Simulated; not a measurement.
# Elastic constants of SrAlSi: input and output

The calculation used DFT PBE, scalar-relativistic, plane waves, PAW.

It can be run as:
```bash
dft run input.yaml --threads 1 --pin off --backend cpu --events-out ev --progress --plain --runs-dir out  # memory cap (--max-ram) not shown
```

Input (bare energies are in eV):
```yaml
crystal:
  lattice:
    - [4.2687218529, 0.0, 0.0]
    - [-2.1343609264, 3.6968215663, 0.0]
    - [0.0, 0.0, 4.7486872449]
  atoms:
    - { symbol: Sr, position: [0.0, 0.0, 0.0] }
    - { symbol: Al, position: [0.6666666667, 0.3333333333, 0.5] }
    - { symbol: Si, position: [0.3333333333, 0.6666666667, 0.5] }
basis:
  ecutwfc: 420
kpoints:
  mp_grid: { grid: [12, 12, 10] }
hamiltonian:
  xc: pbe
scf:
  occupations: { method: fermi_dirac, width: 0.15 }
output:
  forces: true
  stress: true
  eigenvalues: true
elastic:
  mode: relaxed_ion
  amplitude: 0.005
```

From the output:
```
--- Elastic constants: 3 strain directions × 4 members + reference (group order 12) ---
  dense FFT box of the reference and of every strained cell: 30×30×36
  strains applied: 11, 33, 23; error gains: componentwise 1.00 (the most a stress slope's error grows in a printed constant), spectral 1.41 (1 for all six strains in a standard setting)
  C = ∂σ_k/∂η_j (tension-positive GPa; Voigt order 11 22 33 23 13 12):
       127.847     45.797     20.361     -0.000      0.000     -0.000
        45.797    127.847     20.361     -0.000      0.000      0.000
        20.356     20.356     67.927     -0.000      0.000     -0.000
         0.000     -0.000      0.000     36.530     -0.000      0.000
        -0.000      0.000      0.000      0.000     36.530     -0.000
        -0.000      0.000      0.000     -0.000      0.000     41.025
  reference stress σ⁰ (GPa):     -0.001     -0.001     -0.001      0.000     -0.000      0.000
  C* (energy form; C + prestress term) asymmetry max|C*_kj − C*_jk| = 3.758e-3 GPa — a small one proves nothing (zero by symmetry where the batch's group is 432, −43m or m−3m); a large one is finite-difference/SCF noise where every solve ...
  moduli (Voigt/Reuss/Hill, GPa): K = 55.18/48.08/51.63   G = 38.62/37.40/38.01   E = 91.56   ν = 0.204
  mechanically stable: yes (min eigenvalue of sym C = 36.53 GPa)
  the stresses are not corrected for the forces that the relaxations left standing (`elastic.f_tol`)
  strain η (Voigt 11):  stress-route row diagonal C_11 = 127.85 GPa, energy-path curvature d²(F+E_count+ΔE)/dδ²/Ω₀ = 127.84 GPa
    cells at ±δ against ±2δ: C11 127.85 and 127.87 GPa, apart by 0.01 % of the column's largest entry
         δ    σ_11 (GPa) F (eV) n_scf n_hpsi n_pw
    -1.000e-2      -1.3285       -4718.7702194       9   67317   1468   relax 4 steps, max|allowed force component| 1.74e-5 eV/Å
    -5.000e-3      -0.6527       -4718.7725309       9   66693   1476   relax 3 steps, max|allowed force component| 1.78e-6 eV/Å
     5.000e-3       0.6258       -4718.7725536       9   67439   1494   relax 3 steps, max|allowed force component| 7.25e-6 eV/Å
     1.000e-2       1.2289       -4718.7703801      10   71222   1500   relax 3 steps, max|allowed force component| 5.56e-6 eV/Å
  strain η (Voigt 33):  stress-route row diagonal C_33 = 67.93 GPa, energy-path curvature d²(F+E_count+ΔE)/dδ²/Ω₀ = 67.92 GPa
    cells at ±δ against ±2δ: C23 20.36 and 20.37 GPa, apart by 0.01 % of the column's largest entry
         δ    σ_33 (GPa) F (eV) n_scf n_hpsi n_pw
    -1.000e-2      -0.6963       -4718.7716747       8   34056   1470   relax 0 steps, max|allowed force component| 1.54e-16 eV/Å
    -5.000e-3      -0.3442       -4718.7728892       4   28058   1480   relax 0 steps, max|allowed force component| 2.47e-17 eV/Å
     5.000e-3       0.3350       -4718.7728949       4   28185   1500   relax 0 steps, max|allowed force component| 1.60e-16 eV/Å
     1.000e-2       0.6623       -4718.7717316       7   29994   1500   relax 0 steps, max|allowed force component| 1.54e-16 eV/Å
  strain η (Voigt 23):  stress-route row diagonal C_44 = 36.53 GPa, energy-path curvature d²(F+E_count+ΔE)/dδ²/Ω₀ = 36.52 GPa
    cells at ±δ against ±2δ: C44 36.53 and 36.53 GPa, apart by 0.00 % of the column's largest entry
         δ    σ_23 (GPa) F (eV) n_scf n_hpsi n_pw
    -1.000e-2      -0.3653       -4718.7724362       9  103077   1482   relax 3 steps, max|allowed force component| 5.22e-6 eV/Å
    -5.000e-3      -0.1826       -4718.7730765       9  105489   1484   relax 2 steps, max|allowed force component| 3.18e-5 eV/Å
     5.000e-3       0.1826       -4718.7730765       9  105492   1484   relax 2 steps, max|allowed force component| 3.18e-5 eV/Å
     1.000e-2       0.3653       -4718.7724362       9  103098   1482   relax 3 steps, max|allowed force component| 5.22e-6 eV/Å
```

In a metal, frequencies and elastic constants depend on the k mesh and the smearing, soft modes and shear constants most.

The PBE elastic-constant run behind this (3 atoms in its input) took 7.6 min of wall time on one thread (processor not recorded). The program was a development build.
